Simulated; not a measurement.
Crystal: SrCo2As2.

```
Sr As Co
1.0
    -1.99076    1.99076    5.72436
     1.99076   -1.99076    5.72436
     1.99076    1.99076   -5.72436
Sr As Co
1 2 2
Direct
  0.00000 0.00000 0.00000
  0.64865 0.64865 0.00000
  0.35135 0.35135 0.00000
  0.25000 0.75000 0.50000
  0.75000 0.25000 0.50000
```

The cell is a database's computed one.

Base run:

- Program: an electronic-structure code
- Functional: BLYP
- Potentials or basis: built-in PAW
- Cutoff: 420 eV
- Density cutoff: 1680 eV
- k mesh: 9 × 9 × 9
- Occupations: fermi-dirac, width 0.05 eV
- Spin: collinear spin, ferromagnetic start
- Starting moments: [0.0, 0.0, 0.0, 2.0, 2.0] μB

Its results: band gap on the k mesh none (metal or under the smearing width); pressure 7.5 GPa; net moment 1.09 μB per cell; site moments Sr +0.01; As +0.00; Co +0.53 μB; largest force 0.793 eV/Å.

Q: The run is repeated on the same cell with these changes: functional from BLYP to r2SCAN; cutoff from 420 eV to 500 eV; density cutoff from 1680 eV to 2000 eV. What comes out?

A: Band gap on the k mesh none (metal or under the smearing width); pressure 0.0 GPa; net moment 1.40 μB per cell; site moments Sr +0.00; As +0.00; Co +0.73 μB; largest force 0.063 eV/Å.

Caveats: the PAW data sets come from PBE, with cores solved anew for the run's functional, which leaves a small shift of forces and pressure; the potentials were made for another functional, which shifts forces and pressure (some runs); the magnetic or orbital state may not be the lowest (some runs).

Not every run made on this cell is shown here.

Wall time of the runs with 5 atoms in the input: BLYP band structure, 30 s on 2 threads of Intel Xeon 6975P-C (Granite Rapids); r2SCAN band structure, 86 s on 2 threads of Intel Xeon Platinum 8488C (Sapphire Rapids). Launch command: `dft run input.yaml --threads 2 --pin off --max-ram 5632MiB --backend cpu --events-out ev --progress --plain --runs-dir out`. This isn't a like-for-like benchmark. The hosts were shared, so the times are rough. The program was a development build.
